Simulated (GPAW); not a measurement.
Runs of GPAW 26.7.0 on NbTe2. Symmetry: P-3m1, No. 164, trigonal system. The conventional cell has a = 3.720 Å, b = 3.720 Å, c = 7.148 Å, α = 90.00°, β = 90.00°, γ = 120.00°. Te (site symmetry 3m) has 3 Nb at 2.81 Å as nearest neighbours. Around Nb (site symmetry -3m) lie 6 Te at 2.81 Å. Measurements of this composition are mostly on another form, of space group No. 12.

```csv
task,level,potentials or basis,spin,k mesh,smearing,band path,band points,spin axis theta (degrees),spin axis phi (degrees),soc after scf,pressure (GPa),V0 of scaled cells (Å³/atom),B0 (GPa),largest force (eV/Å)
equation of state,PBEsol,"PAW data sets generated in the run's folder for this functional, pw",off,7 × 7 × 3,fermi-dirac 0.05 eV,-,-,-,-,-,-,27.08,(b),-
equation of state,PBEsol,"PAW data sets generated in the run's folder for this functional, pw",off,8 × 8 × 4,fermi-dirac 0.05 eV,-,-,-,-,-,-,27.09,(c),-
single point,LDA,"the program's PAW data sets (release 1.2.1) made for this functional, pw",off,8 × 8 × 4,gaussian 0.05 eV,-,-,-,-,-,(a),-,-,0.39
band structure,PBEsol,"PAW data sets generated in the run's folder for this functional, pw","SOC, no magnetisation",8 × 8 × 4,fermi-dirac 0.05 eV,"GMKGALHA,LM,KH",100,54.7,45,second variation,-4.0,-,-,0.19
band structure,PBEsol,"PAW data sets generated in the run's folder for this functional, pw",off,7 × 7 × 3,fermi-dirac 0.05 eV,"GMKGALHA,LM,KH",80,-,-,-,-4.0,-,-,0.18
```

Alike in all rows: cell as given; cutoff (eV) 600.

Problem. Estimate the missing entries.

Solution. (a) -5.8; (b) 85; (c) 84.

Caveats: this functional lacks dispersion, which binds the layers, so the pressure and a relaxed spacing across them are unreliable (some runs); the cell was scaled at fixed shape and fractional positions, which overstates the stiffness of a crystal with free parameters, most of all of layers and chains (some runs); spin-orbit coupling was added after a scalar SCF, so levels and gaps hold it while energy, forces, pressure and moments don't (some runs).

Not every run made on this cell is shown here.

Wall-clock times with 3 atoms in the input: LDA single point, 48 s; PBEsol band structure (2 runs), 2.6 to 3.1 min each; PBEsol equation of state (2 runs), 5.5 to 6.8 min each. They ran on one thread of various Arm Neoverse and Intel Xeon processors. The times give a sense of scale, and aren't a controlled comparison. The hosts were shared, so the times are rough.
